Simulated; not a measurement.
Input of a run:

The input input.yaml:

```yaml
crystal:
  lattice:
    - [4.1260773, 0.0, 0.0]
    - [0.0, 4.1260773, 0.0]
    - [0.0, 0.0, 4.1260773]
  atoms:
    - { symbol: Rb, position: [0.0, 0.0, 0.0] }
    - { symbol: Br, position: [0.5, 0.5, 0.5] }
hamiltonian:
  xc: revpbe
  pseudopotentials: { kind: paw }
kpoints:
  mp_grid: { grid: [7, 7, 7] }
scf:
  occupations: { method: fermi_dirac, width: 0.05 }
output:
  forces: true
  stress: true
  eigenvalues: true
relax:
  f_tol: 0.01
  max_steps: 40
  cell: { stress_tol: 0.05 }
```

Potentials or basis: built-in PAW.

Launch:

```sh
$ dft run input.yaml --threads 2 --pin off --max-ram 5632MiB --backend cpu --events-out ev --progress --plain --runs-dir out
```

(1) Predict the relaxed volume.

(2) Estimate the space group after relaxing (to 0.05 Å).

(3) Estimate the relaxed cell.

## Answers

(1) 40.51 Å³/atom.

(2) Pm-3m (No. 221).

(3) a = 4.327 Å, b = 4.327 Å, c = 4.327 Å, α = 90.00°, β = 90.00°, γ = 90.00°.

Caveat: the volume moved by over 15 %; odd divisions of the mesh miss points on the zone boundary, where band edges often lie, so the gap on the mesh can be too wide; the PAW data sets come from PBE, with cores solved anew for the run's functional, which leaves a small shift of forces and pressure.

The revPBE cell relaxation behind this (2 atoms in its input) took 3.1 s of wall time on 2 threads of Arm Neoverse V2, with a peak memory of 0.31 GiB. The host was shared, so the time is rough. The program was a development build.
